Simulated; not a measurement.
CdTe, DFT, PBEsol, PAW with the program's default frozen-core files, scalar-relativistic, run on 1 thread of Intel(R) Xeon(R) 6975P-C (Granite Rapids) on a shared host.

The cell is the one relaxed in the Materials Project (mp-12779), not relaxed further here; entries there can be hypothetical. The listed cell was then made from it by scaling, straining or moving an atom.

Command: `dft run input.yaml --threads 1 --pin off --max-ram 6144MiB --backend cpu --events-out ev --progress --plain --runs-dir out`

```yaml
crystal:
  lattice:
    - [4.6332671542, 0.0, 0.0]
    - [-2.3166335771, 4.012527058, 0.0]
    - [0.0, 0.0, 7.4503835364]
  atoms:
    - { symbol: Cd, position: [0.3333333333, 0.6666666667, 0.00036456] }
    - { symbol: Cd, position: [0.6666666667, 0.3333333333, 0.50036456] }
    - { symbol: Te, position: [0.3333333333, 0.6666666667, 0.37463544] }
    - { symbol: Te, position: [0.6666666667, 0.3333333333, 0.87463544] }
kpoints:
  mp_grid: { grid: [8, 8, 4] }
scf:
  occupations: { method: fermi_dirac, width: 0.01 }
hamiltonian:
  xc: pbesol
  pseudopotentials: { kind: paw }
output:
  forces: true
  stress: true
  eigenvalues: true
  efg: { contact_densities: true }
```

Task: How large is the problem that the program sets up?

Result: 30 irreducible k-points, 2719 plane waves at Γ, 44 bands.

Task: Estimate the wall time and the peak memory.

Result: 8.4 s of wall time for 7 SCF iterations, with a peak of 0.51 GiB. Times on shared machines scatter by tens of per cent.

Task: And the same cell and mesh by crystal-made all-electron datasets, asked for forces, stress, eigenvalues, efg, on the same hardware?

Result: 12 s, peak memory 0.75 GiB.
